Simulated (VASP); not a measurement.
BaSn2:

```
Ba Sn
1.0
     4.65200    0.00000    0.00000
    -2.32600    4.02875    0.00000
     0.00000    0.00000    5.54600
Ba Sn
1 2
Cartesian
  0.0000 0.0000 2.7730
  2.3260 1.3429 4.9744
  0.0000 2.6858 0.5716
```

```yaml
Program: VASP 6.6.1
Task: relaxation of cell and atoms
Functional: PBE
Potentials_or_basis: VASP PAW PBE potentials, release 64 (Ba_sv, Sn_d)
Cutoff: 600 eV
k_mesh: 9 × 9 × 7
Occupations: methfessel-paxton, width 0.1 eV
Spin: no spin polarisation
```

At the start: pressure 2.3 GPa; volume 34.65 Å³/atom.

Problem. How do energy, volume and symmetry change on relaxing?

Solution. Over 7 steps the energy falls by 14.9 meV/atom and the volume is 36.69 Å³/atom (+5.9 %); space group P-3m1 (No. 164, to 0.05 Å).

The path:
```
step  energy change (eV)  largest force (eV/Å)  pressure (GPa)  volume (Å³)
   1              0.0000                0.0897            2.27       103.94
   2             -0.0430                0.0050           -0.39       111.49
   3             -0.0445                0.0114            0.00       110.24
   4             -0.0445                0.0090           -0.06       110.37
   5             -0.0446                0.0080            0.01       110.16
   6             -0.0447                0.0075            0.04       110.02
   7             -0.0447                0.0028            0.00       110.08
```

Final structure:
```
Ba Sn
1.0
     4.76126    0.00000    0.00000
    -2.38063    4.12337    0.00000
     0.00000    0.00000    5.60725
Ba Sn
1 2
Direct
  0.00000 0.00000 0.50000
  0.66667 0.33333 0.89603
  0.33333 0.66667 0.10397
```

The PBE cell relaxation behind this (3 atoms in its input) took 15 min (wall time) on one MPI rank of AMD EPYC 7R13 (Zen 3). The command was `mpirun -np 1 vasp_std > vasp.out`. The host was shared with other jobs.
